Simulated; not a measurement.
# NiO2: the cost of one run

Program: an electronic-structure code. Level of theory: DFT r2SCAN, scalar-relativistic, plane waves, PAW. These are calculated values, not measurements.

**1. The system as given**

The structure is hexagonal, space group P6_3/mmc (No. 194). Conventional cell: a = 2.773 Å, b = 2.773 Å, c = 10.270 Å, α = 90.00°, β = 90.00°, γ = 120.00°. Ni (site symmetry -3m) has 6 O at 1.86 Å as nearest neighbours. Around O (site symmetry 3m) lie 3 Ni at 1.86 Å.

Coordinates:

```
CELL_PARAMETERS angstrom
2.77345 0.00000 0.00000
-1.38673 2.40188 0.00000
0.00000 0.00000 10.27003
ATOMIC_POSITIONS crystal
Ni 0.00000 0.00000 0.00000
Ni 0.00000 0.00000 0.50000
O 0.66667 0.33333 0.09159
O 0.66667 0.33333 0.40841
O 0.33333 0.66667 0.90841
O 0.33333 0.66667 0.59159
```

It goes back to an entry of the Materials Project, which need not be the stable form.

It is the result of an earlier relaxation at this level (volume 11.40 Å³/atom; gap on the mesh: 1.63 eV).

**2. Zero of energy**

The reference gives a free energy of -13959.7795 eV, pressure 0.03 GPa, largest force 0.001 eV/Å and gap on the mesh 1.63 eV. It was computed beforehand with the settings of the runs below.

**3. Setting up moving one atom along a line**

Atom 3 (O) is moved by x along the Cartesian unit vector (0.000, 0.000, 1.000); the cell and all other atoms stay fixed. Forces below are components along that vector, summed over the moved atoms. In a periodic cell its images move with it.

**4. At x = -0.600 Å**

input.yaml

```yaml
crystal:
  lattice:
    - [2.7734522552, 0.0, 0.0]
    - [-1.3867261276, 2.4018801092, 0.0]
    - [0.0, 0.0, 10.2700297085]
  atoms:
    - { symbol: Ni, position: [0.0, 0.0, 0.0] }
    - { symbol: Ni, position: [0.0, 0.0, 0.5] }
    - { symbol: O, position: [0.6666666667, 0.3333333333, 0.0331707051] }
    - { symbol: O, position: [0.6666666667, 0.3333333333, 0.4084068738] }
    - { symbol: O, position: [0.3333333333, 0.6666666667, 0.9084068738] }
    - { symbol: O, position: [0.3333333333, 0.6666666667, 0.5915931262] }
basis:
  ecutwfc: 500
kpoints:
  mp_grid: { grid: [12, 12, 4] }
hamiltonian:
  xc: r2scan
scf:
  occupations: { method: gaussian, width: 0.05 }
output:
  forces: true
  stress: true
  eigenvalues: true
```

On the command line:

```bash
> dft run input.yaml --threads 1 --pin off --max-ram 2560MiB --backend cpu --events-out ev --progress --plain --runs-dir out
```

Q: Estimate wall time and peak memory on 1 thread of Intel Xeon at 2.50GHz (Skylake/Cascade Lake), shared host.

About 90 s, with a peak of 0.59 GiB.
